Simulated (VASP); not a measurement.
# KNiF3 under changes of volume

One of the cells (13.056 Å³/atom); the others are scaled copies at fixed shape and fractional positions:

```
Ni K F
1.0
     4.02649    0.00000    0.00000
     0.00000    4.02649    0.00000
     0.00000    0.00000    4.02649
Ni K F
1 1 3
Direct
  0.50000 0.50000 0.50000
  0.00000 0.00000 0.00000
  0.50000 0.00000 0.50000
  0.00000 0.50000 0.50000
  0.50000 0.50000 0.00000
```

| Property | Result |
| --- | --- |
| Program | VASP 6.6.1 |
| Functional | PBEsol |
| Potentials or basis | VASP PAW PBE potentials, release 64 (Ni, K_sv, F) |
| Cutoff | 520 eV |
| k mesh | 7 × 7 × 7 |
| Occupations | fermi-dirac, width 0.05 eV |
| Spin | collinear spin, ferromagnetic start |
| Starting moments | [1.0, 0.0, 0.0, 0.0, 0.0] μB |

```csv
volume (Å³/atom),energy over the lowest point (meV/atom),pressure (GPa),gap on the mesh (eV)
12.032,15.06,6.2,0.36
12.288,6.36,3.9,0.41
12.544,1.23,1.8,0.46
13.056,0.00,-1.6,0.54
13.312,3.25,-3.1,0.54
13.568,?,?,?
```

Question: What does the run at 13.568 Å³/atom give?

Answer: Energy over the lowest point 8.74 meV/atom; pressure -4.4 GPa; gap on the mesh 0.54 eV.

Worked out: A Birch-Murnaghan fit of order 3 (a polynomial in V^(-2/3)) to the other rows has its minimum at 12.85 Å³/atom with B0 = V·E''(V) = 85 GPa and B' = 5.1. It gives 8.67 meV/atom at 13.568 Å³/atom, against the run's 8.74, and -dE/dV = -4.0 GPa, against -4.4. A parabola through the other rows of the gap, of slope 0.247 eV per unit of ln V there, extrapolates to 0.56 eV, against the run's 0.54.

Energies are extrapolated to zero smearing.

Caveats: the PAW data sets were made with another functional, which shifts forces and pressure a little; an odd mesh through Γ misses points on the zone boundary, where band edges often lie; a cell with one magnetic atom can't hold antiferromagnetic order, which such compounds often take.

Run times: 6 timed runs behind this (PBEsol equation of state; inputs of 5 atoms) took 30 to 41 s of wall time each (median 35 s), on 2 MPI ranks of Intel Xeon 6975P-C (Granite Rapids). Launch command: `mpirun -np 2 vasp_std > vasp.out`. The hosts were shared with other jobs.
